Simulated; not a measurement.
Runs of the program on Mn3Si. It takes space group Fm-3m (No. 225, cubic). The conventional cell has a = 5.722 Å, b = 5.722 Å, c = 5.722 Å, α = 90.00°, β = 90.00°, γ = 90.00°. Mn (site symmetry -43m) has 4 Mn at 2.48 Å and 4 Si at 2.48 Å as nearest neighbours. Mn (site symmetry m-3m) is surrounded by 8 Mn at 2.48 Å. Around Si (site symmetry m-3m) lie 8 Mn at 2.48 Å.

```tsv
spin	gap on the mesh (eV)	pressure (GPa)	moment (μB)
collinear, ferrimagnetic start	none	(a)	3.34
off	none	-24.4	-
collinear, ferromagnetic start	none	-4.6	1.00
collinear, random start	none	-4.6	1.00
```

Alike in all rows: task single point; level r2SCAN; potentials or basis all-electron LAPW, scalar-relativistic; cell as given; k mesh 6 × 6 × 6; cutoff (eV) 282; smearing fermi-dirac 0.05 eV; basis error allowed 0.002 eV/atom.

**Question.** Estimate the missing entries.

**Answer.** (a) -9.9.

Caveats: the k mesh is thin for a metal, which can move the energy by tens of meV per atom; the starting moments weren't kept (some runs).

A gap of «none» marks a metal or a gap under the smearing width.

Timing: 4 timed runs behind this (r2SCAN single point; inputs of 4 atoms) took 5.4 s to 3.8 min of wall time each, on 4 threads of Arm Neoverse V2. Launch command: `dft run input.yaml --threads 4 --pin off --max-ram 12288MiB --backend cpu --events-out ev --progress --plain --runs-dir out`. The hosts were shared, and the program was a development build.
